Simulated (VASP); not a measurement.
# Hf2S (P6_3/mmc) in VASP: further runs, part 2 of 2

VASP 6.6.1. The steps go on from the part before.

### Step 4. Single point, PBE

INCAR reads:

```
SYSTEM = Hf2S
PREC = Accurate
ENCUT = 520
EDIFF = 1E-6
ISMEAR = 0
SIGMA = 0.05
LREAL = .FALSE.
LASPH = .TRUE.
NELM = 100
ALGO = Normal
ISIF = 2
LWAVE = .FALSE.
LCHARG = .FALSE.
GGA = PE
ADDGRID = .FALSE.
```

KPOINTS reads:

```
Automatic mesh
0
G
  13 13 4
  0 0 0
```

POSCAR reads:

```
Hf2S
1.0
    3.3742737662      0.0000000000      0.0000000000
   -1.6871368831      2.9222068008      0.0000000000
    0.0000000000      0.0000000000     11.7174070300
Hf S
4 2
Direct
    0.3555060000      0.6688590000      0.1034750000
    0.6573870000      0.3432080000      0.6028070000
    0.3438500000      0.6704770000      0.3966400000
    0.6662110000      0.3415440000      0.9034230000
   -0.0096370000      0.0119550000      0.2488950000
   -0.0151330000     -0.0048440000      0.7528780000
```

Potentials or basis: VASP PAW PBE potentials, release 64 (Hf_pv, S).

Launch:

```console
cat potpaw_PBE.64/Hf_pv/POTCAR potpaw_PBE.64/S/POTCAR > POTCAR
mpirun -np 1 vasp_std > vasp.out
```

OUTCAR:

```text
SYSTEM = Hf2S
   PREC = Accurate
   ENCUT = 520
   EDIFF = 1E-6
   ISMEAR = 0
   LREAL = .FALSE.
   LASPH = .TRUE.
   NELM = 100
   ISIF = 2
   GGA = PE

 Found    339 irreducible k-points:

 Following reciprocal coordinates:
            Coordinates               Weight
  0.000000  0.000000  0.000000      1.000000
  0.076923 -0.000000  0.000000      2.000000
  0.000000  0.076923  0.000000      2.000000
 -0.076923  0.076923  0.000000      2.000000
  0.153846 -0.000000  0.000000      2.000000
[... 287 lines left out ...]
  -------------------------------------------------------------------------------------
  Total        0.8668628      1.3155338      1.7941538      0.0884181      0.0753788      0.0452399
  in kB       12.0209333     18.2427288     24.8798333      1.2261084      1.0452900      0.6273491
  external PRESSURE =      18.3811651 kB  Pullay stress =       0.0000000 kB

 VOLUME and BASIS-vectors are now :
 -----------------------------------------------------------------------------
  energy-cutoff  :      520.00
  volume of cell :      115.54
      direct lattice vectors                 reciprocal lattice vectors
     3.374273766  0.000000000  0.000000000     0.296360067  0.171103565  0.000000000
    -1.687136883  2.922206801  0.000000000     0.000000000  0.342207129  0.000000000
     0.000000000  0.000000000 11.717407030     0.000000000  0.000000000  0.085343114

 POSITION                                       TOTAL-FORCE (eV/Angst)
 -----------------------------------------------------------------------------------
      0.07112      1.95454      1.21246        -0.651747      0.086128     -0.211425
      1.63916      1.00292      7.06333         0.112316     -0.187993     -0.128830
      0.02906      1.95927      4.64759        -0.387292      0.083363      0.434994
      1.67175      0.99806     10.58578         0.037280     -0.172342     -0.345075
      3.32159      0.03493      2.91640         0.757079     -0.107075      0.263448
      1.64425      2.90805      8.82178         0.132364      0.297918     -0.013112
 -----------------------------------------------------------------------------------
    total drift:                                0.000115     -0.000088     -0.000124

  FREE ENERGIE OF THE ION-ELECTRON SYSTEM (eV)
  ---------------------------------------------------
  free  energy   TOTEN  =       -54.0440434636 eV

  energy  without entropy=      -54.0405367759  energy(sigma->0) =      -54.04229012
```

OSZICAR:

```text
N       E                     dE             d eps       ncg     rms          rms(c)
DAV:   1     0.253767277764E+03    0.25377E+03   -0.28463E+04 21330   0.160E+03
DAV:   2    -0.365354173564E+02   -0.29030E+03   -0.28378E+03 25425   0.372E+02
DAV:   3    -0.558446156228E+02   -0.19309E+02   -0.18967E+02 27245   0.616E+01
DAV:   4    -0.562617768886E+02   -0.41716E+00   -0.41438E+00 25929   0.100E+01
DAV:   5    -0.562706405530E+02   -0.88637E-02   -0.88496E-02 26919   0.131E+00    0.983E+01
DAV:   6    -0.544669783452E+02    0.18037E+01   -0.32734E+00 24303   0.860E+00    0.591E+01
DAV:   7    -0.541183427720E+02    0.34864E+00   -0.33281E+00 23306   0.885E+00    0.522E+00
DAV:   8    -0.540625079167E+02    0.55835E-01   -0.75061E-01 26117   0.425E+00    0.225E+00
DAV:   9    -0.540444318481E+02    0.18076E-01   -0.21792E-01 26317   0.221E+00    0.105E+00
DAV:  10    -0.540441280873E+02    0.30376E-03   -0.16349E-02 25691   0.707E-01    0.445E-01
DAV:  11    -0.540440581457E+02    0.69942E-04   -0.20847E-03 26741   0.278E-01    0.182E-01
DAV:  12    -0.540440682017E+02   -0.10056E-04   -0.79591E-04 27243   0.155E-01    0.660E-02
DAV:  13    -0.540440446410E+02    0.23561E-04   -0.20858E-04 27516   0.886E-02    0.434E-02
DAV:  14    -0.540440435405E+02    0.11005E-05   -0.16650E-05 25832   0.244E-02    0.234E-02
DAV:  15    -0.540440434636E+02    0.76843E-07   -0.90673E-07 17867   0.575E-03
   1 F= -.54044043E+02 E0= -.54042290E+02  d E =-.350669E-02
```

stdout:

```text
POSCAR found type information on POSCAR HfS
 POSCAR found :  2 types and       6 ions
 scaLAPACK will be used
 LDA part: xc-table for (Slater+PW92), standard interpolation
 POSCAR, INCAR and KPOINTS ok, starting setup
 FFT: planning ... GRIDC
 FFT: planning ... GRID_SOFT
 FFT: planning ... GRID
 WAVECAR not read
 entering main loop
```

Wall time 9.9 min (1 thread of Intel Xeon 6975P-C (Granite Rapids), shared host); peak memory 0.98 GiB.

The run converged, but some of its settings lie outside the range that counts as converged, so its numbers aren't taken as properties of the crystal.

What came out:

```
Free energy            : -54.0440 eV
Pressure               : 1.8 GPa
Largest force          : 0.809 eV/Å
Band gap on the k mesh : none (metal or under the smearing width)
```

### Step 5. Single point, PBE

INCAR, as its differences from that of step 4:

```diff
@@ -2,3 +2,3 @@
 PREC = Accurate
-ENCUT = 520
+ENCUT = 900
 EDIFF = 1E-6
```

KPOINTS reads:

```
Automatic mesh
0
G
  11 11 3
  0 0 0
```

POSCAR reads:

```
Hf2S
1.0
    3.3742737662      0.0000000000      0.0000000000
   -1.6871368831      2.9222068008      0.0000000000
    0.0000000000      0.0000000000     11.7174070300
Hf S
4 2
Direct
    0.3333333333      0.6666666667      0.1001883600
    0.6666666667      0.3333333333      0.6001883600
    0.3333333333      0.6666666667      0.3998116400
    0.6666666667      0.3333333333      0.8998116400
    0.0000000000      0.0000000000      0.2500000000
    0.0000000000      0.0000000000      0.7500000000
```

Launch:

```console
cat potpaw_PBE.64/Hf_pv/POTCAR potpaw_PBE.64/S/POTCAR > POTCAR
mpirun -np 1 vasp_std > vasp.out
```

Wall time 1.9 min (1 thread of Intel Xeon 6975P-C (Granite Rapids), shared host); peak memory 0.51 GiB.

The run converged, but some of its settings lie outside the range that counts as converged, so its numbers aren't taken as properties of the crystal.

What came out:

| Item | Value |
| --- | --- |
| Free energy | -54.1255 eV |
| Pressure | 1.6 GPa |
| Largest force | 0.039 eV/Å |
| Band gap on the k mesh | none (metal or under the smearing width) |

### Step 6. Single point, PBE

INCAR is that of step 5.

KPOINTS is that of step 5.

POSCAR reads:

```
Hf2S
1.0
    3.3742737662      0.0000000000      0.0000000000
   -1.6871368831      2.9222068008      0.0000000000
    0.0000000000      0.0000000000     11.7174070300
Hf S
4 2
Direct
    0.3555060000      0.6688590000      0.1034750000
    0.6573870000      0.3432080000      0.6028070000
    0.3438500000      0.6704770000      0.3966400000
    0.6662110000      0.3415440000      0.9034230000
   -0.0096370000      0.0119550000      0.2488950000
   -0.0151330000     -0.0048440000      0.7528780000
```

Potentials or basis: VASP PAW PBE potentials, release 64 (Hf_pv, S).

Launch:

```console
cat potpaw_PBE.64/Hf_pv/POTCAR potpaw_PBE.64/S/POTCAR > POTCAR
mpirun -np 1 vasp_std > vasp.out
```

OUTCAR:

```text
SYSTEM = Hf2S
   PREC = Accurate
   ENCUT = 900
   EDIFF = 1E-6
   ISMEAR = 0
   LREAL = .FALSE.
   LASPH = .TRUE.
   NELM = 100
   ISIF = 2
   GGA = PE

 Found    182 irreducible k-points:

 Following reciprocal coordinates:
            Coordinates               Weight
  0.000000  0.000000  0.000000      1.000000
  0.090909  0.000000  0.000000      2.000000
  0.000000  0.090909  0.000000      2.000000
 -0.090909  0.090909  0.000000      2.000000
  0.181818 -0.000000  0.000000      2.000000
[... 287 lines left out ...]
  -------------------------------------------------------------------------------------
  Total        0.9094462      1.3330455      1.7675803      0.0956083      0.0725106      0.0415538
  in kB       12.6114434     18.4855676     24.5113348      1.3258163      1.0055171      0.5762329
  external PRESSURE =      18.5361152 kB  Pullay stress =       0.0000000 kB

 VOLUME and BASIS-vectors are now :
 -----------------------------------------------------------------------------
  energy-cutoff  :      900.00
  volume of cell :      115.54
      direct lattice vectors                 reciprocal lattice vectors
     3.374273766  0.000000000  0.000000000     0.296360067  0.171103565  0.000000000
    -1.687136883  2.922206801  0.000000000     0.000000000  0.342207129  0.000000000
     0.000000000  0.000000000 11.717407030     0.000000000  0.000000000  0.085343114

 POSITION                                       TOTAL-FORCE (eV/Angst)
 -----------------------------------------------------------------------------------
      0.07112      1.95454      1.21246        -0.649796      0.091306     -0.265848
      1.63916      1.00292      7.06333         0.109652     -0.192928     -0.161108
      0.02906      1.95927      4.64759        -0.381271      0.089304      0.463938
      1.67175      0.99806     10.58578         0.040076     -0.176362     -0.285523
      3.32159      0.03493      2.91640         0.750496     -0.109342      0.266238
      1.64425      2.90805      8.82178         0.130842      0.298021     -0.017698
 -----------------------------------------------------------------------------------
    total drift:                                0.000097      0.000044     -0.000062

  FREE ENERGIE OF THE ION-ELECTRON SYSTEM (eV)
  ---------------------------------------------------
  free  energy   TOTEN  =       -54.0421959145 eV

  energy  without entropy=      -54.0385575099  energy(sigma->0) =      -54.04037671
```

OSZICAR:

```text
N       E                     dE             d eps       ncg     rms          rms(c)
DAV:   1     0.317920025156E+03    0.31792E+03   -0.37943E+04 11284   0.243E+03
DAV:   2    -0.298163834941E+02   -0.34774E+03   -0.34027E+03 13251   0.475E+02
DAV:   3    -0.556251278924E+02   -0.25809E+02   -0.25245E+02 14737   0.724E+01
DAV:   4    -0.562557455865E+02   -0.63062E+00   -0.62591E+00 13862   0.120E+01
DAV:   5    -0.562694021378E+02   -0.13657E-01   -0.13641E-01 14321   0.162E+00    0.983E+01
DAV:   6    -0.544649317999E+02    0.18045E+01   -0.33012E+00 13175   0.866E+00    0.591E+01
DAV:   7    -0.541311137152E+02    0.33382E+00   -0.34860E+00 12925   0.905E+00    0.521E+00
DAV:   8    -0.540755624579E+02    0.55551E-01   -0.10462E+00 14168   0.481E+00    0.272E+00
DAV:   9    -0.540422266527E+02    0.33336E-01   -0.32256E-01 14175   0.257E+00    0.111E+00
DAV:  10    -0.540425004303E+02   -0.27378E-03   -0.26968E-02 13924   0.906E-01    0.494E-01
DAV:  11    -0.540422064102E+02    0.29402E-03   -0.47500E-03 14201   0.405E-01    0.237E-01
DAV:  12    -0.540422388207E+02   -0.32410E-04   -0.12211E-03 14681   0.199E-01    0.113E-01
DAV:  13    -0.540421952512E+02    0.43569E-04   -0.37769E-04 14815   0.119E-01    0.626E-02
DAV:  14    -0.540421957101E+02   -0.45897E-06   -0.34058E-05 13891   0.348E-02    0.416E-02
DAV:  15    -0.540421959145E+02   -0.20431E-06   -0.12777E-06 10200   0.634E-03
   1 F= -.54042196E+02 E0= -.54040377E+02  d E =-.363840E-02
```

Run time: 13 min. Hardware: 1 thread of Intel Xeon 6975P-C (Granite Rapids), shared host; peak memory 1.2 GiB.

These settings aren't checked as converged: the numbers below hold their error.

What came out:

```
Free energy            : -54.0422 eV
Pressure               : 1.9 GPa
Largest force          : 0.804 eV/Å
Band gap on the k mesh : none (metal or under the smearing width)
```
